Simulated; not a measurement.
# Ge2Pt: convergence and cost

The task, for Ge2Pt: sweep the k-point mesh.

Method: DFT PBE, scalar-relativistic, plane waves, PAW.

2 further runs of the same task are left out: 1 for a known fault of the program, 1 set aside as unsound or not needed.

**1. The system as given**

The structure is orthorhombic, space group Pnnm (No. 58). The conventional cell has a = 5.779 Å, b = 6.197 Å, c = 2.914 Å, α = 90.00°, β = 90.00°, γ = 90.00°. Around Ge (site symmetry m) lie 1 Ge at 2.50 Å and 3 Pt at 2.52 Å. Around Pt (site symmetry 2/m) lie 6 Ge at 2.52 Å.

Structure file:

```
Ge Pt
1.0
     5.77900    0.00000    0.00000
     0.00000    6.19700    0.00000
     0.00000    0.00000    2.91400
Ge Pt
4 2
Direct
  0.17000 0.62500 0.00000
  0.83000 0.37500 0.00000
  0.33000 0.12500 0.50000
  0.67000 0.87500 0.50000
  0.00000 0.00000 0.00000
  0.50000 0.50000 0.50000
```

Source of the structure: the Crystallography Open Database. It is taken as it stands there.

**2. The base input**

The input, input.yaml:

```yaml
crystal:
  lattice:
    - [5.779, 0.0, 0.0]
    - [0.0, 6.197, 0.0]
    - [0.0, 0.0, 2.914]
  atoms:
    - { symbol: Ge, position: [0.17, 0.625, 0.0] }
    - { symbol: Ge, position: [0.83, 0.375, 0.0] }
    - { symbol: Ge, position: [0.33, 0.125, 0.5] }
    - { symbol: Ge, position: [0.67, 0.875, 0.5] }
    - { symbol: Pt, position: [0.0, 0.0, 0.0] }
    - { symbol: Pt, position: [0.5, 0.5, 0.5] }
basis:
  ecutwfc: 420
kpoints:
  mp_grid: { grid: [6, 6, 12] }
hamiltonian:
  xc: pbe
scf:
  occupations: { method: gaussian, width: 0.1 }
output:
  forces: true
  stress: true
  eigenvalues: true
  populations: true
```

Its results, from an earlier run: -7037.9828 eV/atom at zero smearing, pressure 6.47 GPa, largest force 0.350 eV/Å, no gap on the mesh, in 7 SCF cycles and 36 s.

**3. K-point mesh set to 1×1×1**

Changes to input.yaml since step 2:

```diff
@@ -15,3 +15,3 @@
 kpoints:
-  mp_grid: { grid: [6, 6, 12] }
+  mp_grid: { grid: [1, 1, 1] }
 hamiltonian:
@@ -24,2 +24 @@
   eigenvalues: true
-  populations: true
```

On the command line:

```
$ dft run input.yaml --threads 1 --pin off --max-ram 2560MiB --backend cpu --events-out ev --progress --plain --runs-dir out
```

Standard output (excerpt; [...] marks lines left out):

```text
Warning: RAYON_NUM_THREADS=1 ignored (pool sized by the plan → 1); use --threads N
[...]
Pseudopotentials: kind: paw
Pseudopotential: Ge, paw, valence charge 14, recommended cutoff 420 eV (normal), Ge.paw
Pseudopotential: Pt, paw, valence charge 18, recommended cutoff 420 eV (normal), Pt.paw
Functional definition: PBE
[...]
Crystal: 6 atoms, lattice volume = 104.358 Å³
Basis set: ecut = 420 eV, 2031 PW (Γ), exchange–correlation on 80×90×40 points (8 copies of the dense FFT grid, shifted against one another)
Bands: 56, of which v1, the nominal top of the filled ones, is band 46 counted from 1 (45 counted from 0)
Symmetry: 8 space group operations
Space group: Pnnm (ITA 58), of the structure as read, at distance tolerance 4.7e-5 Å
k-points: 1
[...]
SCF iter   1: F=—  HF=-42242.265730 eV  |F-HF|=—  |Δ(HF+E_count)|=         —  Δρ=5.45e-2  dr2=4.60e0  ethr=1.77e-3  ⟨swp⟩=5.0  Hψ=181  notcnv=0
[...]
SCF iter   8: F=-42240.848599 eV  HF=-42240.848599 eV  |F-HF|=5.60e-10  |Δ(HF+E_count)|=   5.53e-8  Δρ=1.90e-6  dr2=3.03e-9  ethr=1.09e-10  ⟨swp⟩=4.0  Hψ=167  notcnv=0
[...]
SCF converged after 8 iterations
Free energy (F): -42240.848599 eV
[...]
E sigma→0 (E₀):  -42240.848599 eV
Fermi energy:    15.060139 eV
[...]
--- Forces (eV/Å), atoms counted from 1 ---
  atom   1  Ge    -0.85837568     0.15765970     0.00000000
  atom   2  Ge     0.85837568    -0.15765970    -0.00000000
  atom   3  Ge     0.85837568     0.15765970     0.00000000
  atom   4  Ge    -0.85837568    -0.15765970    -0.00000000
  atom   5  Pt     0.00000000     0.00000000     0.00000000
  atom   6  Pt     0.00000000     0.00000000     0.00000000
[...]
--- Stress (GPa, compression-positive) ---
       25.270278       0.000000       0.000000
        0.000000      14.132439      -0.000000
        0.000000      -0.000000     -71.563524
  P = ⅓ Tr σ = -10.7203 GPa (-107.203 kbar)
--- Band table (eV) ---
[...]
```

It took 0.74 s on 1 thread of Arm Neoverse V2, shared host; peak memory 0.29 GiB.

Read-out: -7040.1414 eV/atom at zero smearing, pressure -10.72 GPa, largest force 0.873 eV/Å and a gap of 2.87 eV on the mesh.

**4. K-point mesh: 1×1×2**

Changes to input.yaml since step 3:

```diff
@@ -15,3 +15,3 @@
 kpoints:
-  mp_grid: { grid: [1, 1, 1] }
+  mp_grid: { grid: [1, 1, 2] }
 hamiltonian:
```

On the command line:

```
$ dft run input.yaml --threads 1 --pin off --max-ram 2560MiB --backend cpu --events-out ev --progress --plain --runs-dir out
```

Standard output (excerpt; [...] marks lines left out):

```text
Warning: RAYON_NUM_THREADS=1 ignored (pool sized by the plan → 1); use --threads N
[...]
[... 4 set-up lines as earlier in the session ...]
[...]
Crystal: 6 atoms, lattice volume = 104.358 Å³
Basis set: ecut = 420 eV, 2031 PW (Γ), exchange–correlation on 80×90×40 points (8 copies of the dense FFT grid, shifted against one another)
Bands: 56, of which v1, the nominal top of the filled ones, is band 46 counted from 1 (45 counted from 0)
[... 2 set-up lines as earlier in the session ...]
k-points: 2
[...]
SCF iter   1: F=—  HF=-42229.161478 eV  |F-HF|=—  |Δ(HF+E_count)|=         —  Δρ=3.57e-2  dr2=1.28e0  ethr=1.77e-3  ⟨swp⟩=5.0  Hψ=375  notcnv=0
[...]
SCF iter   8: F=-42228.782475 eV  HF=-42228.782475 eV  |F-HF|=1.70e-9  |Δ(HF+E_count)|=   1.06e-9  Δρ=2.16e-6  dr2=3.31e-9  ethr=1.09e-10  ⟨swp⟩=8.0  Hψ=376  notcnv=0
[...]
SCF converged after 8 iterations
Free energy (F): -42228.782475 eV
[...]
E sigma→0 (E₀):  -42228.782475 eV
Fermi energy:    13.551264 eV
[...]
--- Forces (eV/Å), atoms counted from 1 ---
  atom   1  Ge    -1.11414299     0.89669064     0.00000000
  atom   2  Ge     1.11414299    -0.89669064    -0.00000000
  atom   3  Ge     1.11414299     0.89669064     0.00000000
  atom   4  Ge    -1.11414299    -0.89669064    -0.00000000
  atom   5  Pt     0.00000000     0.00000000     0.00000000
  atom   6  Pt     0.00000000     0.00000000     0.00000000
[...]
--- Stress (GPa, compression-positive) ---
       19.240526      -0.000000       0.000000
       -0.000000       9.680775       0.000000
        0.000000       0.000000      -5.938525
  P = ⅓ Tr σ = 7.6609 GPa (76.609 kbar)
--- Band table (eV) ---
[...]
```

It took 1 s on 1 thread of Arm Neoverse V2, shared host; peak memory 0.32 GiB.

Result: -7038.1304 eV/atom at zero smearing, pressure 7.66 GPa, largest force 1.430 eV/Å and a gap of 0.92 eV on the mesh.

**5. K-point mesh: 2×2×4**

Changes to input.yaml since step 4:

```diff
@@ -15,3 +15,3 @@
 kpoints:
-  mp_grid: { grid: [1, 1, 2] }
+  mp_grid: { grid: [2, 2, 4] }
 hamiltonian:
```

On the command line:

```
$ dft run input.yaml --threads 1 --pin off --max-ram 2560MiB --backend cpu --events-out ev --progress --plain --runs-dir out
```

Standard output (excerpt; [...] marks lines left out):

```text
[...]
SCF converged after 7 iterations
Free energy (F): -42227.432477 eV
[...]
E sigma→0 (E₀):  -42227.418176 eV
Entropy (-TS):   -0.028602 eV (-4.767 meV/atom)
Fermi energy:    14.605325 eV
[...]
--- Forces (eV/Å), atoms counted from 1 ---
  atom   1  Ge    -0.34192195     0.13855252     0.00000000
  atom   2  Ge     0.34192195    -0.13855252    -0.00000000
  atom   3  Ge     0.34192195     0.13855252     0.00000000
  atom   4  Ge    -0.34192195    -0.13855252    -0.00000000
  atom   5  Pt     0.00000000     0.00000000    -0.00000000
  atom   6  Pt     0.00000000     0.00000000     0.00000000
[...]
--- Stress (GPa, compression-positive) ---
        6.003246       0.000000      -0.000000
        0.000000       2.567945       0.000000
       -0.000000       0.000000       8.473012
  P = ⅓ Tr σ = 5.6814 GPa (56.814 kbar)
--- Band table (eV; the first three rows and the last of 12) ---
[...]
```

It took 3.4 s on 1 thread of Arm Neoverse V2, shared host; peak memory 0.37 GiB.

Read-out: -7037.9030 eV/atom at zero smearing, pressure 5.68 GPa, largest force 0.369 eV/Å and no gap on the mesh.

**6. K-point mesh set to 4×4×6**

Changes to input.yaml since step 5:

```diff
@@ -15,3 +15,3 @@
 kpoints:
-  mp_grid: { grid: [2, 2, 4] }
+  mp_grid: { grid: [4, 4, 6] }
 hamiltonian:
```

On the command line:

```
$ dft run input.yaml --threads 1 --pin off --max-ram 2560MiB --backend cpu --events-out ev --progress --plain --runs-dir out
```

Standard output (excerpt; [...] marks lines left out):

```text
[...]
SCF converged after 6 iterations
Free energy (F): -42227.895878 eV
[...]
E sigma→0 (E₀):  -42227.890573 eV
Entropy (-TS):   -0.010609 eV (-1.768 meV/atom)
Fermi energy:    14.699088 eV
[...]
--- Forces (eV/Å), atoms counted from 1 ---
  atom   1  Ge    -0.36954370     0.09706021    -0.00000000
  atom   2  Ge     0.36954370    -0.09706021     0.00000000
  atom   3  Ge     0.36954370     0.09706021     0.00000000
  atom   4  Ge    -0.36954370    -0.09706021    -0.00000000
  atom   5  Pt     0.00000000    -0.00000000     0.00000000
  atom   6  Pt     0.00000000     0.00000000     0.00000000
[...]
--- Stress (GPa, compression-positive) ---
        7.098460       0.000000      -0.000000
        0.000000       4.612221       0.000000
       -0.000000       0.000000       7.203952
  P = ⅓ Tr σ = 6.3049 GPa (63.049 kbar)
--- Band table (eV; the first three rows and the last of 36) ---
[...]
```

Run time: 9.6 s. Hardware: 1 thread of Arm Neoverse V2, shared host; peak memory 0.45 GiB.

Read-out: -7037.9818 eV/atom at zero smearing, pressure 6.30 GPa, largest force 0.382 eV/Å and no gap on the mesh.

**7. K-point mesh: 4×4×8**

Changes to input.yaml since step 6:

```diff
@@ -15,3 +15,3 @@
 kpoints:
-  mp_grid: { grid: [4, 4, 6] }
+  mp_grid: { grid: [4, 4, 8] }
 hamiltonian:
```

On the command line:

```
$ dft run input.yaml --threads 1 --pin off --max-ram 2560MiB --backend cpu --events-out ev --progress --plain --runs-dir out
```

Standard output (excerpt; [...] marks lines left out):

```text
Warning: RAYON_NUM_THREADS=1 ignored (pool sized by the plan → 1); use --threads N
[...]
[... 4 set-up lines as earlier in the session ...]
[...]
Crystal: 6 atoms, lattice volume = 104.358 Å³
Basis set: ecut = 420 eV, 2031 PW (Γ), exchange–correlation on 80×90×40 points (8 copies of the dense FFT grid, shifted against one another)
Bands: 56, of which v1, the nominal top of the filled ones, is band 46 counted from 1 (45 counted from 0)
[... 2 set-up lines as earlier in the session ...]
k-points: 45 of 128
[...]
SCF iter   1: F=—  HF=-42227.858032 eV  |F-HF|=—  |Δ(HF+E_count)|=         —  Δρ=3.35e-3  dr2=3.94e-3  ethr=1.77e-3  ⟨swp⟩=5.8  Hψ=8539  notcnv=0  defer=25
[...]
SCF iter   7: F=-42227.860207 eV  HF=-42227.860207 eV  |F-HF|=5.11e-8  |Δ(HF+E_count)|=   1.24e-7  Δρ=6.33e-6  dr2=7.69e-8  ethr=1.09e-10  ⟨swp⟩=6.0  Hψ=10373  notcnv=0
[...]
SCF converged after 7 iterations
Free energy (F): -42227.860207 eV
[...]
E sigma→0 (E₀):  -42227.852907 eV
Entropy (-TS):   -0.014599 eV (-2.433 meV/atom)
Fermi energy:    14.622342 eV
[...]
--- Forces (eV/Å), atoms counted from 1 ---
  atom   1  Ge    -0.33996718     0.14537470     0.00000000
  atom   2  Ge     0.33996718    -0.14537470     0.00000000
  atom   3  Ge     0.33996718     0.14537470     0.00000000
  atom   4  Ge    -0.33996718    -0.14537470    -0.00000000
  atom   5  Pt     0.00000000    -0.00000000    -0.00000000
  atom   6  Pt     0.00000000    -0.00000000     0.00000000
[...]
--- Stress (GPa, compression-positive) ---
        7.234183       0.000000      -0.000000
        0.000000       4.904512       0.000000
       -0.000000       0.000000       7.073374
  P = ⅓ Tr σ = 6.4040 GPa (64.040 kbar)
--- Band table (eV; the first three rows and the last of 45) ---
[...]
```

Wall time 12 s (1 thread of Arm Neoverse V2, shared host); peak memory 0.47 GiB.

Result: -7037.9755 eV/atom at zero smearing, pressure 6.40 GPa, largest force 0.370 eV/Å and no gap on the mesh.

**8. K-point mesh: 6×4×8**

Changes to input.yaml since step 7:

```diff
@@ -15,3 +15,3 @@
 kpoints:
-  mp_grid: { grid: [4, 4, 8] }
+  mp_grid: { grid: [6, 4, 8] }
 hamiltonian:
```

On the command line:

```
$ dft run input.yaml --threads 1 --pin off --max-ram 2560MiB --backend cpu --events-out ev --progress --plain --runs-dir out
```

Standard output (excerpt; [...] marks lines left out):

```text
Warning: RAYON_NUM_THREADS=1 ignored (pool sized by the plan → 1); use --threads N
[...]
[... 4 set-up lines as earlier in the session ...]
[...]
Crystal: 6 atoms, lattice volume = 104.358 Å³
Basis set: ecut = 420 eV, 2031 PW (Γ), exchange–correlation on 80×90×40 points (8 copies of the dense FFT grid, shifted against one another)
Bands: 56, of which v1, the nominal top of the filled ones, is band 46 counted from 1 (45 counted from 0)
[... 2 set-up lines as earlier in the session ...]
k-points: 60 of 192
[...]
SCF iter   1: F=—  HF=-42227.867149 eV  |F-HF|=—  |Δ(HF+E_count)|=         —  Δρ=2.73e-3  dr2=4.09e-3  ethr=1.77e-3  ⟨swp⟩=5.7  Hψ=11354  notcnv=0  defer=33
[...]
SCF iter   7: F=-42227.869533 eV  HF=-42227.869533 eV  |F-HF|=9.75e-9  |Δ(HF+E_count)|=   1.12e-8  Δρ=4.19e-6  dr2=2.58e-8  ethr=1.09e-10  ⟨swp⟩=7.8  Hψ=12210  notcnv=0
[...]
SCF converged after 7 iterations
Free energy (F): -42227.869533 eV
[...]
E sigma→0 (E₀):  -42227.862347 eV
Entropy (-TS):   -0.014371 eV (-2.395 meV/atom)
Fermi energy:    14.598569 eV
[...]
--- Forces (eV/Å), atoms counted from 1 ---
  atom   1  Ge    -0.30537266     0.15569392     0.00000000
  atom   2  Ge     0.30537266    -0.15569392     0.00000000
  atom   3  Ge     0.30537266     0.15569392     0.00000000
  atom   4  Ge    -0.30537266    -0.15569392    -0.00000000
  atom   5  Pt    -0.00000000     0.00000000    -0.00000000
  atom   6  Pt     0.00000000     0.00000000     0.00000000
[...]
--- Stress (GPa, compression-positive) ---
        7.392473       0.000000      -0.000000
        0.000000       4.652086       0.000000
       -0.000000       0.000000       7.104364
  P = ⅓ Tr σ = 6.3830 GPa (63.830 kbar)
--- Band table (eV; the first three rows and the last of 60) ---
[...]
```

Wall time 15 s (1 thread of Arm Neoverse V2, shared host); peak memory 0.52 GiB.

Result: -7037.9771 eV/atom at zero smearing, pressure 6.38 GPa, largest force 0.343 eV/Å and no gap on the mesh.

**9. K-point mesh set to 6×6×10**

Changes to input.yaml since step 8:

```diff
@@ -15,3 +15,3 @@
 kpoints:
-  mp_grid: { grid: [6, 4, 8] }
+  mp_grid: { grid: [6, 6, 10] }
 hamiltonian:
```

On the command line:

```
$ dft run input.yaml --threads 1 --pin off --max-ram 2560MiB --backend cpu --events-out ev --progress --plain --runs-dir out
```

Standard output (excerpt; [...] marks lines left out):

```text
Warning: RAYON_NUM_THREADS=1 ignored (pool sized by the plan → 1); use --threads N
[...]
[... 4 set-up lines as earlier in the session ...]
[...]
Crystal: 6 atoms, lattice volume = 104.358 Å³
Basis set: ecut = 420 eV, 2031 PW (Γ), exchange–correlation on 80×90×40 points (8 copies of the dense FFT grid, shifted against one another)
Bands: 56, of which v1, the nominal top of the filled ones, is band 46 counted from 1 (45 counted from 0)
[... 2 set-up lines as earlier in the session ...]
k-points: 96 of 360
[...]
SCF iter   1: F=—  HF=-42227.902722 eV  |F-HF|=—  |Δ(HF+E_count)|=         —  Δρ=3.05e-3  dr2=6.17e-3  ethr=1.77e-3  ⟨swp⟩=5.7  Hψ=18229  notcnv=0  defer=49
[...]
SCF iter   7: F=-42227.904666 eV  HF=-42227.904666 eV  |F-HF|=1.13e-8  |Δ(HF+E_count)|=   3.62e-8  Δρ=4.84e-6  dr2=2.94e-8  ethr=1.09e-10  ⟨swp⟩=4.0  Hψ=16077  notcnv=0
[...]
SCF converged after 7 iterations
Free energy (F): -42227.904666 eV
[...]
E sigma→0 (E₀):  -42227.898383 eV
Entropy (-TS):   -0.012566 eV (-2.094 meV/atom)
Fermi energy:    14.565210 eV
[...]
--- Forces (eV/Å), atoms counted from 1 ---
  atom   1  Ge    -0.30844827     0.15483380     0.00000000
  atom   2  Ge     0.30844827    -0.15483380     0.00000000
  atom   3  Ge     0.30844827     0.15483380     0.00000000
  atom   4  Ge    -0.30844827    -0.15483380    -0.00000000
  atom   5  Pt    -0.00000000     0.00000000    -0.00000000
  atom   6  Pt     0.00000000     0.00000000     0.00000000
[...]
--- Stress (GPa, compression-positive) ---
        7.378450       0.000000      -0.000000
        0.000000       4.688707       0.000000
       -0.000000       0.000000       7.365199
  P = ⅓ Tr σ = 6.4775 GPa (64.775 kbar)
--- Band table (eV; the first three rows and the last of 96) ---
[...]
```

It took 25 s on 1 thread of Arm Neoverse V2, shared host; peak memory 0.62 GiB.

Result: -7037.9831 eV/atom at zero smearing, pressure 6.48 GPa, largest force 0.345 eV/Å and no gap on the mesh.

**10. K-point mesh: 8×6×14**

Changes to input.yaml since step 9:

```diff
@@ -15,3 +15,3 @@
 kpoints:
-  mp_grid: { grid: [6, 6, 10] }
+  mp_grid: { grid: [8, 6, 14] }
 hamiltonian:
```

On the command line:

```
$ dft run input.yaml --threads 1 --pin off --max-ram 2560MiB --backend cpu --events-out ev --progress --plain --runs-dir out
```

Standard output (excerpt; [...] marks lines left out):

```text
[...]
SCF converged after 7 iterations
Free energy (F): -42227.901309 eV
[...]
E sigma→0 (E₀):  -42227.896087 eV
Entropy (-TS):   -0.010443 eV (-1.741 meV/atom)
Fermi energy:    14.595105 eV
[...]
--- Forces (eV/Å), atoms counted from 1 ---
  atom   1  Ge    -0.33656617     0.17146136     0.00000000
  atom   2  Ge     0.33656617    -0.17146136     0.00000000
  atom   3  Ge     0.33656617     0.17146136     0.00000000
  atom   4  Ge    -0.33656617    -0.17146136    -0.00000000
  atom   5  Pt     0.00000000     0.00000000    -0.00000000
  atom   6  Pt     0.00000000    -0.00000000     0.00000000
[...]
--- Stress (GPa, compression-positive) ---
        7.135600       0.000000      -0.000000
        0.000000       4.931723       0.000000
       -0.000000       0.000000       7.249902
  P = ⅓ Tr σ = 6.4391 GPa (64.391 kbar)
--- Band table (eV; the first three rows and the last of 160) ---
[...]
```

It took 41 s on 1 thread of Arm Neoverse V2, shared host; peak memory 0.81 GiB.

Read-out: -7037.9827 eV/atom at zero smearing, pressure 6.44 GPa, largest force 0.378 eV/Å and no gap on the mesh.

**11. K-point mesh set to 8×8×16**

Changes to input.yaml since step 10:

```diff
@@ -15,3 +15,3 @@
 kpoints:
-  mp_grid: { grid: [8, 6, 14] }
+  mp_grid: { grid: [8, 8, 16] }
 hamiltonian:
```

On the command line:

```
$ dft run input.yaml --threads 1 --pin off --max-ram 2560MiB --backend cpu --events-out ev --progress --plain --runs-dir out
```

Standard output (excerpt; [...] marks lines left out):

```text
[...]
SCF converged after 7 iterations
Free energy (F): -42227.898628 eV
[...]
E sigma→0 (E₀):  -42227.893609 eV
Entropy (-TS):   -0.010038 eV (-1.673 meV/atom)
Fermi energy:    14.593107 eV
[...]
--- Forces (eV/Å), atoms counted from 1 ---
  atom   1  Ge    -0.33189688     0.16836030     0.00000000
  atom   2  Ge     0.33189688    -0.16836030     0.00000000
  atom   3  Ge     0.33189688     0.16836030     0.00000000
  atom   4  Ge    -0.33189688    -0.16836030    -0.00000000
  atom   5  Pt     0.00000000     0.00000000    -0.00000000
  atom   6  Pt     0.00000000    -0.00000000     0.00000000
[...]
--- Stress (GPa, compression-positive) ---
        7.266279       0.000000      -0.000000
        0.000000       4.907757       0.000000
       -0.000000       0.000000       7.242426
  P = ⅓ Tr σ = 6.4722 GPa (64.722 kbar)
--- Band table (eV; the first three rows and the last of 225) ---
[...]
```

Wall time 62 s (1 thread of Arm Neoverse V2, shared host); peak memory 1 GiB.

This run gives -7037.9823 eV/atom at zero smearing, pressure 6.47 GPa, largest force 0.372 eV/Å and no gap on the mesh.

**12. K-point mesh: 10×10×18**

Changes to input.yaml since step 11:

```diff
@@ -15,3 +15,3 @@
 kpoints:
-  mp_grid: { grid: [8, 8, 16] }
+  mp_grid: { grid: [10, 10, 18] }
 hamiltonian:
```

On the command line:

```
$ dft run input.yaml --threads 1 --pin off --max-ram 2560MiB --backend cpu --events-out ev --progress --plain --runs-dir out
```

Standard output (excerpt; [...] marks lines left out):

```text
[...]
SCF converged after 7 iterations
Free energy (F): -42227.897385 eV
[...]
E sigma→0 (E₀):  -42227.891936 eV
Entropy (-TS):   -0.010897 eV (-1.816 meV/atom)
Fermi energy:    14.593155 eV
[...]
--- Forces (eV/Å), atoms counted from 1 ---
  atom   1  Ge    -0.31972836     0.16897550     0.00000000
  atom   2  Ge     0.31972836    -0.16897550     0.00000000
  atom   3  Ge     0.31972836     0.16897550     0.00000000
  atom   4  Ge    -0.31972836    -0.16897550    -0.00000000
  atom   5  Pt    -0.00000000    -0.00000000    -0.00000000
  atom   6  Pt     0.00000000     0.00000000     0.00000000
[...]
--- Stress (GPa, compression-positive) ---
        7.283575       0.000000      -0.000000
        0.000000       4.801620       0.000000
       -0.000000       0.000000       7.320519
  P = ⅓ Tr σ = 6.4686 GPa (64.686 kbar)
--- Band table (eV; the first three rows and the last of 360) ---
[...]
```

Run time: 98 s. Hardware: 1 thread of Arm Neoverse V2, shared host; peak memory 1.4 GiB.

Read-out: -7037.9820 eV/atom at zero smearing, pressure 6.47 GPa, largest force 0.362 eV/Å and no gap on the mesh.

**13. The sweep of the k-point mesh side by side**

ΔE: energy per atom at zero smearing, less that of the run at 10×10×18. Pressure is positive in compression.

| mesh | ΔE (meV/atom) | pressure (GPa) | largest change of a force component (eV/Å) | gap on the mesh (eV) | irreducible points | SCF cycles | CPU time |
| --- | --- | --- | --- | --- | --- | --- | --- |
| 1×1×1 | -2159 | -10.72 | 0.539 | 2.873 | 1 | 8 | 0.74 s |
| 1×1×2 | -148 | 7.66 | 0.794 | 0.916 | 2 | 8 | 1 s |
| 2×2×4 | 79.0 | 5.68 | 0.030 | none | 12 | 7 | 3.4 s |
| 4×4×6 | 0.23 | 6.30 | 0.072 | none | 36 | 6 | 9.7 s |
| 4×4×8 | 6.50 | 6.40 | 0.024 | none | 45 | 7 | 12 s |
| 6×4×8 | 4.93 | 6.38 | 0.014 | none | 60 | 7 | 15 s |
| 6×6×10 | -1.07 | 6.48 | 0.014 | none | 96 | 7 | 25 s |
| 6×6×12 | -0.86 | 6.47 | 0.012 | none | 112 | 7 | 36 s |
| 8×6×14 | -0.69 | 6.44 | 0.017 | none | 160 | 7 | 41 s |
| 8×8×16 | -0.28 | 6.47 | 0.012 | none | 225 | 7 | 62 s |
| 10×10×18 | 0.00 | 6.47 | 0.000 | none | 360 | 7 | 99 s |

CPU times come from a shared host, so they are rough.

**14. Results**

```
                                               quantity          value
k-point mesh: within 10 and 1 meV/atom of 10×10×18 from  4×4×6; 6×6×12
```

**Reading.** For the k-point mesh, the energy stays within 1 meV/atom of the reference from 6×6×12 on, at about 0.36 of the reference's time. That is measured against the best run here, which may itself be short of the limit. The gaps on the coarsest meshes are artefacts of sampling: the crystal is a metal on the dense ones. The error changes sign along the series, since a k mesh isn't variational, and a metal needs dense meshes to resolve its Fermi surface. Forces come within 0.01 eV/Å only at the reference itself. The listed cell is far from this method's equilibrium (6.5 GPa, forces up to 0.35 eV/Å), so its values are not those of the relaxed crystal. These runs have no spin-orbit coupling; with Pt it would split and shift bands.
